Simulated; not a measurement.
**Mo: equation of state with r2SCAN**

The system is Mo.

```xyz
1
Lattice="-1.5838 1.5838 1.5838 1.5838 -1.5838 1.5838 1.5838 1.5838 -1.5838" Properties=species:S:1:pos:R:3 pbc="T T T"
Mo    0.0000    0.0000    0.0000
```

* Program: an electronic-structure code
* Task: equation of state
* Functional: r2SCAN
* Potentials or basis: all-electron LAPW, scalar-relativistic
* Basis error allowed: 0.001 eV/atom
* k mesh: 12 × 12 × 12
* Occupations: fermi-dirac, width 0.05 eV
* Spin: no spin polarisation

The equilibrium volume is 15.62 Å³/atom. The bulk modulus is 275 GPa and the pressure derivative of the bulk modulus is 4.3.

Energy against volume, from the lowest point:
| volume (Å³/atom) | energy (meV/atom) |
| --- | --- |
| 14.938 | 27.69 |
| 15.256 | 7.57 |
| 15.574 | 0.00 |
| 15.892 | 3.73 |
| 16.209 | 17.61 |
| 16.527 | 40.61 |
| 16.845 | 71.79 |

All runs of the series together: 49 s on 1 thread of Arm Neoverse V2 (shared host).
